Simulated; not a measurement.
# Zr2Au: relaxation

The input file (plane waves):

```yaml
crystal:
  lattice:
    - [0.0, 3.243208, 0.0]
    - [3.243208, 0.0, 0.0]
    - [1.621604, 1.621604, -5.699403]
  atoms:
    - { symbol: Zr, position: [0.34, 0.34, 0.32] }
    - { symbol: Zr, position: [0.66, 0.66, 0.68] }
    - { symbol: Au, position: [0.0, 0.0, 0.0] }
  symmetry: { tolerance: 0.0003 }
kpoints:
  mp_grid: { grid: [9, 9, 9], shift: [0, 0, 0] }
magnetization:
  spin_polarized: false
scf:
  occupations: { method: fermi_dirac }
  lower_state_search: "off"
hamiltonian:
  pseudopotentials: { kind: paw }
  xc: pbe
basis:
  ecutwfc: 420
  fft_grid_basis: typed
relax:
  max_steps: 80
  cell: { p_target: 5.0 }
output:
  forces: true
  stress: true
  eigenvalues: true
  bader: true
  populations: true
  elf: true
  write_potential: true
  volumetric_format: npy
  dos:
    e_range: [-12, 8]
    de: 0.05
    projected: { site_lists: { Au: [Au], Zr: [Zr] } }
checkpoint:
  read: saved_state
```

The command:

```bash
dft run input.yaml --threads 2 --pin off --max-ram 3584MiB --backend cpu --events-out ev --progress --plain --runs-dir out
```

Origin of the cell: a database entry, scaled a little.

The smearing width isn't typed, so it takes its default of 0.1 eV.

The saved state is a converged single point of the same cell.

Steps («new basis» is an SCF on plane waves selected anew at the same cell):

```tsv
step	ΔH (meV/atom)	max force component (eV/Å)	P (GPa)	volume (Å³)	SCF iterations	step was
1	0.0	0.085	8.95	59.95	5	accepted
2	24.2	0.038	-2.40	65.32	7	rejected
3	-6.5	0.008	4.64	61.71	9	accepted
4	-6.6	0.006	4.99	61.56	5	accepted
5	-6.7	0.002	5.01	61.54	5	accepted
6	-6.8	0.002	5.01	61.54	5	new basis
```

The starting structure.

Space group I4/mmm (No. 139); the run's cell has a = 3.243 Å, b = 3.243 Å, c = 6.143 Å, α = 74.70°, β = 74.70°, γ = 90.00°. Shortest distances: Au–Zr 2.93 Å, Zr–Zr 3.08 Å, Au–Au 3.24 Å.

After:

Space group I4/mmm (No. 139); the run's cell has a = 3.257 Å, b = 3.257 Å, c = 6.241 Å, α = 74.87°, β = 74.87°, γ = 90.00°. Shortest distances: Au–Zr 2.96 Å, Zr–Zr 3.10 Å, Au–Au 3.26 Å.

```yaml
crystal:
  lattice:
    - [0.00000, 3.25745, 0.00000]
    - [3.25745, 0.00000, 0.00000]
    - [1.62873, 1.62873, -5.79989]
  atoms:
    - { symbol: Zr, position: [0.33960, 0.33960, 0.32080] }
    - { symbol: Zr, position: [0.66040, 0.66040, 0.67920] }
    - { symbol: Au, position: [0.00000, 0.00000, 0.00000] }
```

```yaml
Enthalpy_lowered_by: 6.8 meV/atom
Volume_change: 2.66 %
Final_pressure: 5.01 GPa
Relaxation_steps_listed: 6
```

Caveats: no moments, though an odd count or open d shells may carry them; no spin-orbit coupling, though heavy elements are present; the relaxation held the start's symmetry, so the end may be a saddle point.

The run took 26 s on 2 threads of Intel(R) Xeon(R) Platinum 8488C (Sapphire Rapids) (shared host), peak memory 0.47 GiB, from a saved density.
